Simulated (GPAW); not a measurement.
HgS:

```
Hg S
1.0
     0.00000    2.92585    2.92585
     2.92585    0.00000    2.92585
     2.92585    2.92585    0.00000
Hg S
1 1
Direct
  0.00000 0.00000 0.00000
  0.75000 0.75000 0.75000
```

Measurements of this composition are mostly on another form, of space group No. 152.

```yaml
Program: GPAW 26.7.0
Task: relaxation of cell and atoms
Functional: RPBE
Dispersion: D3(BJ)
Potentials_or_basis: the program's PAW data sets (release 1.2.1) made for this functional
Cutoff: 600 eV
Basis: pw
k_mesh: 8 × 8 × 8
Occupations: fermi-dirac, width 0.05 eV
Spin: no spin polarisation
```

At the start: pressure -2.3 GPa; volume 25.05 Å³/atom.

Problem. How do energy, volume and symmetry change on relaxing?

Solution. Over 4 steps the energy falls by 6.3 meV/atom and the volume is 24.16 Å³/atom (-3.5 %); space group F-43m (No. 216, to 0.05 Å).

The path:
| step | energy change (eV) | largest force (eV/Å) | pressure (GPa) | volume (Å³) |
| --- | --- | --- | --- | --- |
| 1 | 0.0000 | 0.0000 | -2.28 | 50.09 |
| 2 | -0.0048 | 0.0000 | -1.83 | 49.71 |
| 3 | -0.0125 | 0.0000 | 0.10 | 48.25 |
| 4 | -0.0125 | 0.0000 | 0.00 | 48.32 |

Final structure:
```xyz
2
Lattice="0.0000 2.8909 2.8909 2.8909 0.0000 2.8909 2.8909 2.8909 0.0000" Properties=species:S:1:pos:R:3 pbc="T T T"
Hg    0.0000    0.0000    0.0000
S     4.3364    4.3364    4.3364
```

Caveat: the real-space grid changes only in steps as the cell moves; pairwise dispersion overbinds metals, which lowers pressure and volume.

The RPBE+D3(BJ) cell relaxation behind this (2 atoms in its input) took 48 s on one thread of Arm Neoverse V2. The host was shared with other jobs, which can slow a run.
